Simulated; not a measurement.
# ScCuO2: settings compared

input.yaml:

```yaml
crystal:
  lattice:
    - [3.22576521, 0.0, 0.0]
    - [-1.6128826, 2.79359108, 0.0]
    - [0.0, 0.0, 11.4350083]
  atoms:
    - { symbol: Cu, position: [0.3333, 0.6667, 0.25] }
    - { symbol: Cu, position: [0.6666, 0.3333, 0.75] }
    - { symbol: Sc, position: [0.0, 0.0, 0.0] }
    - { symbol: Sc, position: [0.0, 0.0, 0.5] }
    - { symbol: O, position: [0.3333, 0.6667, 0.0895] }
    - { symbol: O, position: [0.6666, 0.3333, 0.5895] }
    - { symbol: O, position: [0.3333, 0.6667, 0.4105] }
    - { symbol: O, position: [0.6667, 0.3334, 0.9105] }
kpoints:
  mp_grid: { grid: [6, 6, 2], shift: [0, 0, 0] }
magnetization:
  spin_polarized: true
scf:
  occupations: { method: fermi_dirac, width: 0.0757 }
hamiltonian:
  pseudopotentials: { kind: paw }
  xc: r2scan
basis:
  ecutwfc: 500
output:
  forces: true
  stress: true
  eigenvalues: true
relax:
  max_steps: 40
  cell: {}
```

The command:

```bash
dft run input.yaml --threads 1 --pin off --max-ram 2560MiB --backend cpu --events-out ev --progress --plain --runs-dir out
```

Origin of the cell: a database entry, scaled a little.

Output of this run (shortened):

```
SCF iter   1: F=—  HF=-19827.744043 eV  Δρ=2.97e-2  dr2=2.51e0  dr2_τ=7.94e-2  dr2_m=0.00e0  M=0.000 μB ∫|m|=0.000 μB
SCF iter   2: F=—  HF=-19826.167978 eV  Δρ=4.53e-2  dr2=2.91e0  dr2_τ=2.13e-2  dr2_m=4.11e-1  M=1.235 μB ∫|m|=1.235 μB
SCF iter   3: F=—  HF=-19827.777652 eV  Δρ=2.91e-2  dr2=8.78e-1  dr2_τ=1.80e-2  dr2_m=2.95e-1  M=0.000 μB ∫|m|=0.179 μB  defer=10
SCF iter   4: F=—  HF=-19828.036394 eV  Δρ=1.97e-2  dr2=4.89e-1  dr2_τ=8.00e-3  dr2_m=1.67e-1  M=0.000 μB ∫|m|=0.134 μB  defer=70
SCF iter   5: F=—  HF=-19828.572932 eV  Δρ=2.43e-2  dr2=1.22e0  dr2_τ=1.99e-3  dr2_m=2.69e-3  M=0.000 μB ∫|m|=0.052 μB  defer=93
[… 4 lines left out …]
SCF iter  10: F=—  HF=-19828.351900 eV  Δρ=2.53e-4  dr2=2.42e-4  dr2_τ=5.06e-6  dr2_m=0.00e0  M=0.000 μB ∫|m|=0.000 μB  defer=28
SCF iter  11: F=—  HF=-19828.351860 eV  Δρ=4.74e-5  dr2=5.29e-6  dr2_τ=3.35e-8  dr2_m=0.00e0  M=0.000 μB ∫|m|=0.000 μB  defer=28
SCF iter  12: F=—  HF=-19828.351864 eV  Δρ=3.40e-5  dr2=2.96e-6  dr2_τ=1.45e-8  dr2_m=0.00e0  M=0.000 μB ∫|m|=0.000 μB  defer=28
SCF iter  13: F=—  HF=-19828.351865 eV  Δρ=3.23e-5  dr2=2.57e-6  dr2_τ=4.69e-9  dr2_m=0.00e0  M=0.000 μB ∫|m|=0.000 μB  defer=28
SCF iter  14: F=-19828.351864 eV  HF=-19828.351864 eV  Δρ=3.97e-6  dr2=5.82e-8  dr2_τ=5.49e-10  dr2_m=0.00e0  M=0.000 μB ∫|m|=0.000 μB
relax step   1: F+E_penalty+E_count = -19828.351864 eV  Δ(F+E_penalty+E_count) = +0.000e0 eV  max|allowed force component| = 5.694e-2 eV/Å  Δτ_max = 0.0000 Å  P = -2.193 GPa  Ω = 103.046 Å³ […]
relax step   2: F+E_penalty+E_count = -19828.361799 eV  Δ(F+E_penalty+E_count) = -9.934e-3 eV  max|allowed force component| = 1.182e-1 eV/Å  Δτ_max = 0.0026 Å  P = -0.643 GPa  Ω = 102.057 Å³ […]
relax step   3: F+E_penalty+E_count = -19828.361703 eV  Δ(F+E_penalty+E_count) = +9.552e-5 eV  max|allowed force component| = 1.946e-1 eV/Å  Δτ_max = 0.0097 Å  P = +0.043 GPa  Ω = 101.644 Å³ […]
relax step   4: F+E_penalty+E_count = -19828.363837 eV  Δ(F+E_penalty+E_count) = -2.039e-3 eV  max|allowed force component| = 3.273e-2 eV/Å  Δτ_max = 0.0025 Å  P = -0.291 GPa  Ω = 101.847 Å³ […]
relax step   5: F+E_penalty+E_count = -19828.364278 eV  Δ(F+E_penalty+E_count) = -4.404e-4 eV  max|allowed force component| = 9.862e-4 eV/Å  Δτ_max = 0.0006 Å  P = -0.000 GPa  Ω = 101.686 Å³ […]
relax step   6: F+E_penalty+E_count = -19828.363367 eV  Δ(F+E_penalty+E_count) = +9.105e-4 eV  max|allowed force component| = 8.869e-4 eV/Å  Δτ_max = 0.0000 Å  P = +0.001 GPa  Ω = 101.686 Å³  stress off target by 2.16e-3 GPa […]
SCF 7 converged in 9 iterations: F = -19828.363367 eV  dr2 = 3.99e-12
basis re-selected at this cell: Δ(F+E_penalty+E_count) = +9.105e-4 eV, ΔP = +0.002 GPa vs the last step (what re-selecting the basis moved, of the pressure what is left beyond the Pulay corre […]
SCF converged after 9 iterations
Magnetization: 0.0000 μB (42.0000 up, 42.0000 down)
Absolute magnetization: 0.0000 μB (∫|ρ↑−ρ↓|)
Spin contamination: 0.0000 ħ² per cell (⟨S²⟩ above its minimum at these occupations)
Per-site moments (μB) at R_I (Å): [(0.0, 0.751303), (0.0, 0.751303), (0.0, 0.873207), (0.0, 0.873207), (0.0, 0.751303), (0.0, 0.751303), (0.0, 0.751303), (0.0, 0.751303)]
Free energy (F): -19828.363367 eV
Harris-Foulkes:  -19828.363367 eV  (|F-HF|=7.28e-12)
Internal energy: -19828.363367 eV  (E = F + TS)
E sigma→0 (E₀):  -19828.363367 eV
Entropy (-TS):   -0.000000 eV (-0.000 meV/atom)
Fermi energy:    10.747040 eV
--- Per-component energies (eV) ---
  E_band       = -1346.199856
  E_kinetic    = 1832.750626
  E_local      = -13215.482670  (includes V_loc(G=0)·N_el)
  E_nonlocal   = 1145.849134
  E_hartree    = 5583.964262
  E_xc         = -663.815073
  E_vxc        = -957.848368  (∫ρ·V_xc dr)
  E_paw        = -5929.847457  (= ΣΔE_a)
  E_vpaw       = -1382.878668  (= ΣTr[D̂ρ^β])
  E_aug_tail   = 0.004169  (compensation charges beyond the density's cutoff)
  E_vtau       = 63.477417  (kinetic-family band-sum trace: ∫τ·v_τ [+ j·A + Jᵃ·Aᵃ] dr)
  E_ewald      = -8580.579394
  E_core_change = -1.206963  (= ΣΔE_core)
  E_smearing   = -0.000000  (= −TS)
  Σ components = -19828.363367   (vs F -19828.363367, Δ=0.00e0)
--- Forces (eV/Å), atoms counted from 1 ---
  atom   1  Cu     0.000001     0.000000     0.000000
  atom   2  Cu     0.000026     0.000027    -0.000000
  atom   3  Sc    -0.000121     0.000200    -0.000001
  atom   4  Sc    -0.000237    -0.000001     0.000001
  atom   5  O      0.000077    -0.000082    -0.000887
  atom   6  O      0.000120     0.000024    -0.000883
  atom   7  O      0.000111    -0.000023     0.000887
  atom   8  O      0.000022    -0.000146     0.000883
  max |Σ_I F_I| component: 9.77e-7 eV/Å
--- Stress (GPa, compression-positive) ---
        0.002072      -0.000171      -0.000022
       -0.000171       0.001842      -0.000037
       -0.000022      -0.000037       0.000265
  P = ⅓ Tr σ = 0.0014 GPa (0.014 kbar)
--- Relaxed structure (5 steps of the walk, 4 accepted, 1 SCFs on fresh bases) ---
  F+E_penalty+E_count = -19828.363367 eV   max|allowed force component| = 8.869e-4 eV/Å   (the final SCF, on the basis selected at the relaxed cell)
  cell:  # Å, volume = 101.6864 Å³
    - [3.216196, 3.279e-6, 9.432e-6]
    - [-1.608095, 2.785310, 9.431e-6]
    - [3.343e-5, 5.791e-5, 11.351322]
  atoms:
    - { symbol: Cu, position: [0.333307, 0.666681, 0.250000] }
    - { symbol: Cu, position: [0.666637, 0.333344, 0.750000] }
    - { symbol: Sc, position: [-1.877e-5, 1.131e-5, 1.310e-8] }
    - { symbol: Sc, position: [-2.259e-5, 7.499e-6, 0.500000] }
    - { symbol: O, position: [0.333310, 0.666683, 0.089548] }
    - { symbol: O, position: [0.666630, 0.333336, 0.589548] }
    - { symbol: O, position: [0.333305, 0.666679, 0.410452] }
    - { symbol: O, position: [0.666653, 0.333359, 0.910452] }
```

The same input was run again with these changes:

1. `relax.f_tol` default → 0.005; `relax.max_displacement` default → 0.5
2. `hamiltonian.hubbard` default → { sites: [{ species: Sc, l: d, u_eff: 2.0 }], double_counting: fll }; `kpoints.mp_grid.grid` [6, 6, 2] → [2, 2, 1]
3. `scf.convergence.dr2_threshold` default → 1.0e-05; `crystal.symmetry` default → { detect: false }

| run | end | SCF iterations | volume (Å³/atom) | max force component (eV/Å) | moment (μB) | ΔE(σ→0) (meV/atom) |
| --- | --- | --- | --- | --- | --- | --- |
| base | converged | 54 | 12.71 | 0.001 | 0.00 | 0 |
| 1 | converged | 54 | 12.71 | 0.001 | 0.00 | 0.00 |
| 2 | converged | 48 | 13.19 | 0.000 | 0.00 | – |
| 3 | cut by time | 32 | – | – | – | – |

Energies are compared only where functional, datasets, charge and starting cell are the same.

Not properties of the system: run 2 (too coarse or loose: `kpoints.mp_grid.grid` = [2, 2, 1]).

Caveats of the base run: spin is on but no moment was typed.

The base run took 400 s of wall time on 1 CPU thread(s) of a shared host, from the program's own first density.
